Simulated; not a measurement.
# TaAg7S6 — S-33 NMR of the central transition

Cell: a COD entry (perhaps calculated rather than measured), ions relaxed with PBE at fixed cell.

Space group Pc (No. 7); a = 7.4530, b = 7.4026, c = 12.9016 Å, β = 125.22°.

| site | Wyckoff | site symmetry | x | y | z |
| --- | --- | --- | --- | --- | --- |
| Ta | 2a | 1 | 0.0039 | 0.7470 | 0.4985 |
| Ag3 | 2a | 1 | 0.4797 | 0.9194 | 0.2124 |
| Ag5 | 2a | 1 | 0.8452 | 0.6126 | 0.1488 |
| Ag7 | 2a | 1 | 0.0568 | 0.7138 | 0.0271 |
| Ag9 | 2a | 1 | 0.4241 | 0.5122 | 0.2392 |
| Ag11 | 2a | 1 | 0.7070 | 0.9654 | 0.9887 |
| Ag13 | 2a | 1 | 0.3650 | 0.5365 | 0.4385 |
| Ag15 | 2a | 1 | 0.2545 | 0.8315 | 0.7920 |
| S17 | 2a | 1 | 0.3837 | 0.7553 | 0.6122 |
| S19 | 2a | 1 | 0.8938 | 0.0031 | 0.3742 |
| S21 | 2a | 1 | 0.2308 | 0.7672 | 0.2649 |
| S23 | 2a | 1 | 0.8540 | 0.5138 | 0.3539 |
| S25 | 2a | 1 | 0.4790 | 0.7728 | 0.0255 |
| S27 | 2a | 1 | 0.8686 | 0.7442 | 0.6212 |

One atom of each set is listed.

Computed with an electronic-structure code: DFT, PBE, plane waves and PAW, scalar-relativistic, 420 eV cutoff, Γ-centred 5×4×3 k-points, Fermi–Dirac smearing 0.02 eV.

S-33 has I = 3/2 and Q = -69.40 mb (Pyykkö 2018); at 9.4 T its Larmor frequency is ν₀ = 30.8 MHz. Only the quadrupole interaction is simulated: positions count from each site's isotropic chemical shift, and shift anisotropy, dipolar and J coupling are left out.

**Question.** Simulate the second-order pattern (static powder, Gaussian broadening 3 kHz) of site S25 (5 Ag at 2.46–2.64 Å).

**Answer.** The calculation gives C_Q = -4.87 MHz and η = 0.47, so ν_Q = 2.43 MHz and the centre of gravity lies at -672 ppm (-20.7 kHz).

```tsv
offset (kHz)	height
-103.6	0
-99.5	0
-95.4	10
-91.2	34
-87.1	36
-83.0	37
-78.8	38
-74.7	40
-70.6	41
-66.4	43
-62.3	45
-58.2	47
-54.0	50
-49.9	54
-45.7	58
-41.6	64
-37.5	77
-33.3	91
-29.2	73
-25.1	65
-20.9	61
-16.8	59
-12.7	57
-8.5	57
-4.4	57
-0.3	57
3.9	51
8.0	47
12.1	51
16.3	58
20.4	72
24.5	100
28.7	54
32.8	42
36.9	38
41.1	35
45.2	31
49.3	9
53.5	0
57.6	0
```

With ν_Q/ν₀ up to 0.16, terms beyond second order are no longer negligible.

Without spin–orbit coupling the gradients at and beside Ta can be off by some per cent, at some sites by more.

The relaxation (8 steps) took 7.5 min of wall time (29 min of CPU time) and 4.7 GiB at its peak, on 4 threads of Intel Xeon Platinum 8488C (Sapphire Rapids) (x86_64; 16 cores open to the job, memory cap 8.0 GiB, no GPU), a shared host with a load of 0.1 a core.
